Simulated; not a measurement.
Sc₃FeC₄: competing structures

All numbers below come from an electronic-structure code, DFT PBE, scalar-relativistic, plane waves, PAW. All cells share a 420 eV cutoff and Γ-centred k meshes spaced at most 0.3 Å⁻¹ (0.19 for metals, 2π included).

All energies are static (0 K, no zero-point motion). Only the structures computed here compete, so a lower one can exist. The k mesh leaves about 4 meV/atom of noise in metals. Magnetic atoms first started from parallel or listed moments, and other orders weren't tried. A dash marks a run without spin. The functional can misorder magnetic and non-magnetic phases.

```tsv
#	started from	space group	atoms	V (Å³/atom)	ΔE (meV/atom)	gap on mesh (eV)	net m per atom / largest site m (μB)
1	database cell	Immm (No. 71)	8	11.1	0	0.00	0.07 / 0.66
2	sites of a reported Tl3VS4 cell	I-43m (No. 217)	8	11.9	659	0.00	-
```

The lowest structure: Space group Immm (No. 71), orthorhombic, a = 3.392 Å, b = 4.347 Å, c = 12.091 Å. Sc on Wyckoff site d (1 atom of the primitive cell) is coordinated by 8 C at 2.37 Å (next Fe at 2.76 Å); Sc on Wyckoff site i (2 atoms of the primitive cell) is coordinated by 6 C at 2.37–2.38 Å (next Fe at 2.84 Å); Fe is coordinated by 4 C at 2.08 Å; around C lie 1 C at 1.44 Å. Its energy against the elements is -0.44 eV/atom. Energies over the elements count from the lowest elemental structures computed at the same level, with no empirical corrections.

```
Sc Fe C
1.0
    -1.69591    2.17326    6.04536
     1.69591   -2.17326    6.04536
     1.69591    2.17326   -6.04536
Sc Fe C
3 1 4
Direct
  0.50000 0.00000 0.50000
  0.81126 0.81126 0.00000
  0.18874 0.18874 0.00000
  0.00000 0.50000 0.50000
  0.45769 0.62377 0.83391
  0.78986 0.62377 0.16609
  0.54231 0.37622 0.16609
  0.21014 0.37622 0.83391
```

The second: Space group I-43m (No. 217), cubic, a = 5.746 Å. Sc has 4 C at 2.35 Å, 4 C at 2.80 Å, 2 Fe at 2.87 Å and 4 Sc at 2.87 Å; Fe is coordinated by 4 C at 1.78 Å; around C lie 1 Fe at 1.78 Å.

Timing: 8 of the runs behind this took 2.5 s to 33 min of wall time each (median 21 s), on 1 to 4 threads of Arm Neoverse V1 or Arm Neoverse V2 (where recorded). Launch command of the longest: `dft run input.yaml --threads 1 --pin off --max-ram 2560MiB --backend cpu --events-out ev --progress --plain --runs-dir out`. Some hosts were shared, and the program was a development build.
